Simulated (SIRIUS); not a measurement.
**CaS (Oldhamite): equation of state with PBEsol**

The system is CaS (Oldhamite).

```
Ca S
1.0
     0.00000    2.84300    2.84300
     2.84300    0.00000    2.84300
     2.84300    2.84300    0.00000
Ca S
1 1
Direct
  0.00000 0.00000 0.00000
  0.50000 0.50000 0.50000
```

- Program: SIRIUS 7.10.0
- Task: equation of state
- Functional: PBEsol
- Potentials or basis: PseudoDojo 0.4.1 PBEsol standard (scalar relativistic)
- Cutoff: 937 eV
- Density cutoff: 3749 eV
- k mesh: 8 × 8 × 8
- Occupations: fermi-dirac, width 0.05 eV
- Spin: no spin polarisation
- Libxc names: ["XC_GGA_X_PBE_SOL", "XC_GGA_C_PBE_SOL"]
- Radial cutoff for the potentials' integrals: 6.5 bohr

The equilibrium volume is 22.32 Å³/atom. The bulk modulus is 62 GPa. The pressure derivative of the bulk modulus is 4.2.

Energy against volume, from the lowest point:
```tsv
volume (Å³/atom)	energy (meV/atom)
21.600	4.44
22.060	0.29
22.519	0.00
22.979	3.20
23.439	9.53
23.898	18.68
24.358	30.37
```

All runs of the series together: 3.7 min on 1 thread of Arm Neoverse V2 (shared host).
